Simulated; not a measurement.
# Energy landscape near a LiAg structure

Computed with an electronic-structure code, DFT PBE, scalar-relativistic, plane waves, PAW.

Cutoff 420 eV; k points 14×14×14 on the computed 2-atom cell (Γ-centred); Gaussian smearing, width 0.10 eV; no spin polarisation.

Reference cell:

```
CELL_PARAMETERS angstrom
3.16800 0.00000 0.00000
0.00000 3.16800 0.00000
0.00000 0.00000 3.16800
ATOMIC_POSITIONS crystal
Li 0.00000 0.00000 0.00000
Ag 0.50000 0.50000 0.50000
```

Each variant moves atoms of this cell by the vectors given, if any (Å), and then applies a symmetric strain (tensor components, Cartesian axes). The reference cell isn't relaxed at this level. Energies are per atom at zero smearing, counted from the lowest variant. Pressure is positive in compression.

1. strain (xx yy zz yz xz xy, %) 1.58 1.58 1.58 0.00 0.00 0.00
2. strain (xx yy zz yz xz xy, %) 0.51 0.51 0.51 0.00 0.00 0.00
3. strain (xx yy zz yz xz xy, %) 2.16 2.16 2.16 0.00 0.00 0.00

```json
{"variant": "1", "ΔE (meV/atom)": "2.6", "P (GPa)": "-1.40", "space group": "Pm-3m"}
{"variant": "2", "ΔE (meV/atom)": "0.0", "P (GPa)": "-0.22", "space group": "Pm-3m"}
{"variant": "3", "ΔE (meV/atom)": "5.6", "P (GPa)": "-1.97", "space group": "Pm-3m"}
```

Time and hardware: 3 timed runs behind this (PBE single point; inputs of 2 atoms) took 3.1 to 3.2 s of wall time each, on one thread (processor not recorded). Launch command: `dft run input.yaml --threads 1 --pin off --max-ram 1331MiB --backend cpu --events-out ev --progress --plain --runs-dir out`. The program was a development build.
